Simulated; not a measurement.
This is a single-point calculation with a PAW code on a 12-atom cell of ZrO2 started from a crystallographic database; the level of theory is r2SCAN. The geometry is the r2SCAN minimum.

```yaml
crystal:
  lattice:
    - [5.2866274263, 0.0, 0.0]
    - [0.0, 5.0727027697, 0.0]
    - [0.0, 0.0, 5.0980498608]
  atoms:
    - { symbol: Zr, position: [0.9694349818, 0.7335276702, 0.7512065003] }
    - { symbol: Zr, position: [0.0305650182, 0.2664723298, 0.2512065003] }
    - { symbol: Zr, position: [0.4694349818, 0.2664723298, 0.7512065003] }
    - { symbol: Zr, position: [0.5305650182, 0.7335276702, 0.2512065003] }
    - { symbol: O, position: [0.6341111608, 0.9322157607, 0.8928131634] }
    - { symbol: O, position: [0.3658888392, 0.0677842393, 0.3928131634] }
    - { symbol: O, position: [0.1341111608, 0.0677842393, 0.8928131634] }
    - { symbol: O, position: [0.8658888392, 0.9322157607, 0.3928131634] }
    - { symbol: O, position: [0.7705720014, 0.4636329632, -1.96637e-05] }
    - { symbol: O, position: [0.2294279986, 0.5363670368, 0.4999803363] }
    - { symbol: O, position: [0.2705720014, 0.5363670368, -1.96637e-05] }
    - { symbol: O, position: [0.7294279986, 0.4636329632, 0.4999803363] }
kpoints:
  mp_grid: { grid: [6, 6, 6] }
  band_path:
    path:
      - [0.0, 0.0, 0.0]
      - [0.5, 0.0, 0.0]
      - [0.5, 0.5, 0.0]
      - [0.0, 0.5, 0.0]
      - [0.0, 0.0, 0.5]
      - [0.5, 0.0, 0.5]
      - [0.5, 0.5, 0.5]
      - [0.0, 0.5, 0.5]
      - [0.05, 0.5, 0.0]
    npoints: 1
hamiltonian:
  xc: r2scan
scf:
  occupations: { method: fixed }
  n_extra_bands: 7
output:
  forces: true
  stress: true
  eigenvalues: true
```

Some lines of the output have been replaced by numbered gaps.
```
Pseudopotential: Zr, paw, valence charge 12, recommended cutoff 500 eV (meta_gga)
Pseudopotential: O, paw, valence charge 6, recommended cutoff 500 eV (meta_gga)
Functional definition: r2SCAN
Crystal: 12 atoms, lattice volume = 136.717 Å³
Basis set: ecut = 500 eV, 3487 PW (Γ)
Bands: 55, of which v1, the nominal top of the filled ones, is band 48 counted from 1 (47 counted from 0)
[1]
SCF 1 converged in 8 iterations: F = -21352.710080 eV  dr2 = 4.44e-9
SCF converged after 8 iterations
Free energy (F): -21352.710080 eV
[2]
--- Forces (eV/Å), atoms counted from 1 ---
  atom   1  Zr    -0.00058      0.00194      0.00062
  atom   2  Zr      0.00058    -0.00194      0.00062
  atom   3  Zr    -0.00058    -0.00194      0.00062
  atom   4  Zr      0.00058      0.00194      0.00062
  atom   5  O       0.00000      0.00112    -0.00022
  atom   6  O      0.00000    -0.00112    -0.00022
  atom   7  O       0.00000    -0.00112    -0.00022
  atom   8  O      0.00000      0.00112    -0.00022
  atom   9  O     -0.00059    -0.00004    -0.00039
  atom  10  O       0.00059      0.00004    -0.00039
  atom  11  O     -0.00059      0.00004    -0.00039
  atom  12  O       0.00059    -0.00004    -0.00039
--- Stress (GPa, compression-positive) ---
[3]
--- Band table (eV; the first three rows and the last of 64) ---
[4]
```

The rows of the band table are 0: (0, 0, 0) = Γ, 1: (0, 0, 1/6), 2: (0, 0, 1/3), 63: (-1/2, -1/2, -1/2) = R.

**Question.** Give the withheld lines. They hold the Fermi energy and the band table, the stress, the symmetry found.

**Answer.**
```
[1]
Symmetry: 4 space group operations
Space group: Pca21 (ITA 29)
[2]
Fermi energy:    10.760728 eV
[3]
        0.008826       0.000000       0.000000
        0.000000       0.002967       0.000000
        0.000000       0.000000       0.012266
  P = ⅓ Tr σ = 0.0080 GPa (0.080 kbar)
[4]
  k-point 0: bands = […, 9.7006, 9.8542, 9.9989, 10.4937, 10.6423, 10.7607, 15.6884, 15.7123, 15.9073, 16.2000, …]
  k-point 1: bands = […, 9.7571, 9.8296, 9.8842, 10.4490, 10.6012, 10.6921, 15.5195, 15.7135, 15.9062, 16.1675, …]
  k-point 2: bands = […, 9.7795, 9.9254, 10.1823, 10.4323, 10.5245, 10.5682, 15.3077, 15.6242, 15.7534, 16.0080, …]
  k-point 63: bands = […, 9.3288, 9.3288, 9.9320, 9.9320, 9.9320, 9.9320, 15.3754, 15.3754, 15.3754, 15.3754, …]
```
The trailing digits, and the zero of the energies, depend on the potentials and thresholds.

r2SCAN gives an indirect gap of 4.40 eV, from Γ to Y; the least direct gap is 4.52 eV at S–Y (0.90 of the way from S). The gap is the least over the mesh and the extra points. The mean stress is close to zero (0.01 GPa).

Run as `dft run input.yaml --threads 4 --pin off --max-ram 7372MiB --backend cpu --events-out ev --progress --plain --runs-dir out`.

**Question.** What wall time did it need on 4 threads of Arm Neoverse V1 (shared host), and what peak of host memory did it reach?

**Answer.** About 39 s, with a peak of 0.92 GiB.

The values are computed, spin-unpolarised, and not measurements.
